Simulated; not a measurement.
**MgPd: a vibration from a frozen displacement**

The calculation used DFT r2SCAN, scalar-relativistic, plane waves, PAW. The runs took a 500 eV cutoff, a Γ-centred 16×16×16 mesh and Gaussian smearing (0.15 eV). No spin polarisation. Energies are free energies at this smearing, counted from the undisturbed cell; pressure is positive in compression.

The starting cell (as given, not relaxed at this level; it stands at -0.5 GPa, and it needn't be the usual structure):

```
Mg Pd
1.0
     3.16000    0.00000    0.00000
     0.00000    3.16000    0.00000
     0.00000    0.00000    3.16000
Mg Pd
1 1
Direct
  0.00000 0.00000 0.00000
  0.50000 0.50000 0.50000
```

Every Mg atom is moved by x along the Cartesian unit vector (0.707, 0.707, 0.000); the cell and all other atoms stay fixed. The cell's volume is 31.55 Å³; the moved atoms weigh 24.305 u together and the others 106.420 u. Some rows repeat others by symmetry and weren't run.

| x (Å) | ΔE (meV/cell) | total force on the moved atoms along the move (eV/Å) | pressure (GPa) |
| --- | --- | --- | --- |
| -0.5000 | 611.10 | 2.7649 | 8.5366 |
| -0.4375 | 453.43 | 2.2895 | 6.3140 |
| -0.3750 | 323.86 | 1.8649 | 4.4313 |
| -0.3125 | 219.41 | 1.4844 | 2.8724 |
| -0.2500 | 137.53 | 1.1416 | 1.6216 |
| -0.1875 | 76.09 | 0.8292 | 0.6644 |
| -0.1250 | 33.41 | 0.5398 | -0.0107 |
| 0.0000 | 0.00 | 0.0000 | -0.5457 |
| 0.1250 | 33.41 | -0.5398 | -0.0107 |
| 0.1875 | 76.09 | -0.8292 | 0.6644 |
| 0.2500 | 137.53 | -1.1416 | 1.6216 |
| 0.3125 | 219.41 | -1.4844 | 2.8724 |
| 0.3750 | 323.86 | -1.8649 | 4.4313 |
| 0.4375 | 453.43 | -2.2895 | 6.3140 |
| 0.5000 | 611.10 | -2.7649 | 8.5366 |

Problem. What frequency belongs to this motion?

Solution. The force constant is k = −dF/dx = 4.318 eV/Å², from the parabola through x = -0.1250, 0 and 0.1250. In every cell the moved atoms swing against the rest, so the mass is μ = m₁m₂/(m₁ + m₂) = 19.786 u, and ν̃ = 521.5 cm⁻¹ × √(|k|/μ) = 244 cm⁻¹. To first order in x, and within 1 %, the force on every atom lies along the move and, within each of the two groups, in proportion to the atom's mass, so this is itself a mode at the zone centre of this cell.

Problem. How far does the harmonic law reach?

Solution. At x = -0.500 Å, kx²/2 = 539.81 meV against the computed 611.10 meV (+13.2 %): the well stiffens in this direction at large amplitude.

Problem. The pressure changes with x². What does that say about the frequency under compression?

Solution. With E = k(V)x²/2, k ∝ V^(−2γ) and x scaling with the cell as V^(1/3), P − P0 = −∂E/∂V = (2γ − 2/3) ΔE/V. At x = 0.1875 Å, V(P − P0) = 31.55 × 1.21016 / 160.2 eV = 238.34 meV and ΔE = 76.09 meV, so γ = 1/3 + V(P − P0)/(2ΔE) = 1.90. This is the Grüneisen parameter of the motion under uniform scaling of the cell: shrinking the cell evenly by 1 % in volume raises the frequency by about 1.90 %.

In a metal these slopes depend on the k mesh and the smearing.

Time and hardware: 8 of the runs behind this (r2SCAN single point; inputs of 2 atoms) took 12 to 81 s of wall time each (median 68 s), on one thread of Arm Neoverse V2. Launch command: `dft run input.yaml --threads 1 --pin off --max-ram 2560MiB --backend cpu --events-out ev --progress --plain --runs-dir out`. The hosts were shared with other jobs. The program was a development build.
